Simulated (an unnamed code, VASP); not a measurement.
HfPd in VASP and in the unnamed code

The input INCAR:

```
SYSTEM = HfPd
PREC = Accurate
ENCUT = 520
EDIFF = 1E-6
ISMEAR = 0
SIGMA = 0.1
LREAL = .FALSE.
LASPH = .TRUE.
NELM = 100
ALGO = Normal
ISIF = 2
LWAVE = .FALSE.
LCHARG = .FALSE.
GGA = PE
NBANDS = 28
```

The input KPOINTS:

```
regular mesh
0
G
  6 6 4
  0 0 0
```

The input POSCAR:

```
HfPd
1.0
    1.6404648200     -5.1490330250      0.0000000000
    1.6404648200      5.1490330250      0.0000000000
    0.0000000000      0.0000000000      4.3485000000
Hf Pd
2 2
Direct
    0.8574883100      0.1425116900      0.7500000000
    0.1425116900      0.8574883100      0.2500000000
    0.5891536000      0.4108464000      0.7500000000
    0.4108464000      0.5891536000      0.2500000000
```

Input for the unnamed code:

```yaml
crystal:
  lattice:
    - [1.64046482, -5.149033025, 0.0]
    - [1.64046482, 5.149033025, 0.0]
    - [0.0, 0.0, 4.3485]
  atoms:
    - { symbol: Hf, position: [0.85748831, 0.14251169, 0.75] }
    - { symbol: Hf, position: [0.14251169, 0.85748831, 0.25] }
    - { symbol: Pd, position: [0.5891536, 0.4108464, 0.75] }
    - { symbol: Pd, position: [0.4108464, 0.5891536, 0.25] }
basis:
  ecutwfc: 420
kpoints:
  mp_grid: { grid: [6, 6, 4] }
hamiltonian:
  xc: pbe
scf:
  occupations: { method: gaussian, width: 0.1 }
output:
  forces: true
  stress: true
  eigenvalues: true
```

Alike in both runs: task single point; functional PBE; k mesh 6 × 6 × 4; occupations gaussian, width 0.1 eV; no spin polarisation.

```csv
,VASP,unnamed code
version,VASP 6.6.1,unnamed code
potentials or method,"VASP PAW PBE potentials, release 64 (Hf_pv, Pd)","scalar-relativistic, plane waves, PAW"
plane-wave cutoff (eV),520,420
valence electrons in the cell,40,88
```

The unnamed code gave:

- gap on the k mesh at the Fermi level (eV): none
- pressure (GPa): 3.9
- largest component of the traceless stress (GPa): 0.34
- rms of the force components (eV/Å): 0.017

**Question.** Estimate VASP's values.

**Answer.** gap on the k mesh at the Fermi level (eV): none; pressure (GPa): 2.8; largest component of the traceless stress (GPa): 0.30; rms of the force components (eV/Å): 0.010.

Atom by atom the forces differ by 0.011 eV/Å (rms over components). A gap of «none» marks a metal or a gap that the smearing closes. With one functional, cell and mesh, what is left measures potentials, basis and numerics. The two sets of potentials don't hold the same shells in valence.

Caveats: the k mesh is coarse (spacing up to 0.36 Å⁻¹), so the values aren't converged. The runs have no spin-orbit coupling, so splittings on Hf are missing.

Time and hardware:

|  | VASP | unnamed code |
| --- | --- | --- |
| wall time | not given | 14 s |
| run on | 1 core | 1 thread |
| processor | Intel Xeon Platinum 8259CL (Skylake/Cascade Lake) | not recorded |
| launch command | `mpirun -np 1 vasp_std > vasp.out` | `dft run input.yaml --threads 1 --pin off --max-ram 1331MiB --backend cpu --events-out ev --progress --plain --runs-dir out` |

Each run was timed once on a shared host, so it is rough. A time includes anything else that the run computed. The unnamed code was a development build.
